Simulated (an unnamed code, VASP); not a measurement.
## HgTe (Coloradoite), level by level in two programs

```
Hg Te
1.0
     0.00000    3.14888    3.14888
     3.14888    0.00000    3.14888
     3.14888    3.14888    0.00000
Hg Te
1 1
Cartesian
  0.0000 0.0000 0.0000
  4.7233 4.7233 4.7233
```

Single points on this cell with VASP 6.6.1 and the unnamed code. Each row is one pair of runs. Alike in all rows: spin: off; k mesh: 7 × 7 × 7; smearing: fermi-dirac, width 0.05 eV.

```tsv
level	VASP's potentials, cutoff	unnamed code's potentials, cutoff	gap on the k mesh at the Fermi level (eV), VASP	gap on the k mesh at the Fermi level (eV), the unnamed code	pressure (GPa), VASP	pressure (GPa), the unnamed code
PBE+D4	VASP PAW PBE potentials, release 64 (Hg, Te), 520 eV	unnamed-code PAW, 420 eV	none	none	6.3	6.2
revPBE	VASP PAW PBE potentials, release 64 (Hg, Te), 520 eV	unnamed-code PAW, 420 eV	none	none	10.0	9.9
BLYP+D3(BJ)	VASP PAW PBE potentials, release 64 (Hg, Te), 520 eV	unnamed-code PAW, 420 eV	none	none	7.2	6.7
r2SCAN+D4	VASP PAW PBE potentials, release 64 (Hg, Te), 520 eV	unnamed-code PAW, 500 eV	none	none	6.6	6.5
r2SCAN	VASP PAW PBE potentials, release 64 (Hg, Te), 520 eV	unnamed-code PAW, 500 eV	none	none	7.3	7.2
LDA	VASP PAW LDA potentials, release 64 (Hg, Te), 520 eV	unnamed-code PAW, 420 eV	?	none	?	3.6
RPBE+D4	VASP PAW PBE potentials, release 64 (Hg, Te), 520 eV	unnamed-code PAW, 420 eV	none	none	6.0	5.9
PBE exchange alone	VASP PAW PBE potentials, release 64 (Hg, Te), 520 eV	unnamed-code PAW, 420 eV	none	none	17.8	17.6
```

Problem. Fill in what VASP gave in row 6.

Solution. gap on the k mesh at the Fermi level (eV): none; pressure (GPa): 4.0.

A gap of «none» marks a metal or a gap that the smearing closes.

Caveats: pairwise dispersion overbinds metals, which lowers pressure and volume (some rows); the PAW data sets were made with another functional, which shifts forces and pressure a little (VASP); so large a pressure means that the cell lies far from this level's equilibrium, or that cutoff or potentials fall short (VASP); the PAW data sets come from PBE, with cores solved anew for the run's functional, which leaves a small shift of forces and pressure (unnamed code).

Wall times: revPBE single point in the unnamed code, 1.6 s on 2 threads; LDA single point in the unnamed code, 2.6 s on 2 threads; r2SCAN+D4 single point in the unnamed code, 4.3 s on 2 threads. Between them, the runs used 1 to 2 threads of various AMD EPYC, Arm Neoverse and Intel Xeon processors. The times give a sense of scale, and aren't a controlled comparison. The hosts were shared with other jobs. The unnamed code was a development build.
